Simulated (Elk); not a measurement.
An Elk run on CsAu with settings drawn from a wide range, so not all are converged; totals and levels move with the basis, and no second program has checked them. The calculation used Elk 11.2.3 with local patches, DFT, LDA (Perdew-Zunger), all-electron APW+lo, Dirac cores, scalar-relativistic bands. Elk's input is in atomic units.

Command: `OMP_NUM_THREADS=1 elk` The run took about 72 s on 1 thread of a shared machine.

```
tasks
  0
  110
  115
  10
  21

xctype
  2

rgkmax
  7.5

gmaxvr
  14

lmaxapw
  10

lmaxo
  8

lmaxi
  2

nrmtscf
  1

nempty
  6

epspot
  1e-07

epsengy
  0.0001

maxscl
  60

swidth
  0.002

stype
  0

lradstp
  2

mixtype
  1

hmaxvr
  4

tforce
  .true.

sppath
  './'

avec
  7.99244916557 0.00000000000 0.00000000000
  0.00000000000 7.99244916557 0.00000000000
  0.00000000000 0.00000000000 7.99244916557

atoms
  2
  'Cs.in'
  1
  0.500000000000 0.500000000000 0.500000000000   0.000 0.000 0.000
  'Au.in'
  1
  0.000000000000 0.000000000000 0.000000000000   0.000 0.000 0.000

ngridk
  8 8 8

wplot
  120 100 1
  -0.55 0.3

plot1d
  8 30
  0.0000000000 0.0000000000 0.0000000000
  0.0000000000 0.5000000000 0.0000000000
  0.5000000000 0.5000000000 0.0000000000
  0.0000000000 0.0000000000 0.0000000000
  0.5000000000 0.5000000000 0.5000000000
  0.0000000000 0.5000000000 0.0000000000
  0.5000000000 0.5000000000 0.5000000000
  0.5000000000 0.5000000000 0.0000000000
```

Muffin-tin radii in the species files: Cs 2.24, Au 2.24 bohr.

The geometry is COD entry 1517937, unchecked; take it as a test cell. The listed cell was then made from it by scaling, straining or moving an atom.

No spin–orbit coupling, which matters for the heavy atoms here.

Problem. What does the run give?

Solution. It converged; total energy -26821.5884 Ha, charge error 0.0025 e; sphere charges Cs1 51.45, Au2 76.60 e; gap 0.88 eV, indirect from R (0.5, 0.5, 0.5) to X (0, 0.5, 0); Cs1 core levels 1s 35728.3, 2s 5598.8, 2p1/2 5269.4, 2p3/2 4917.6, 3s 1159.1, 3p1/2 1021.2, 3p3/2 953.8, 3d3/2 710.7, 3d5/2 696.4, 4s 213.9, 4p1/2 164.4, 4p3/2 150.5 eV below the valence-band top; 25 SCF iterations.
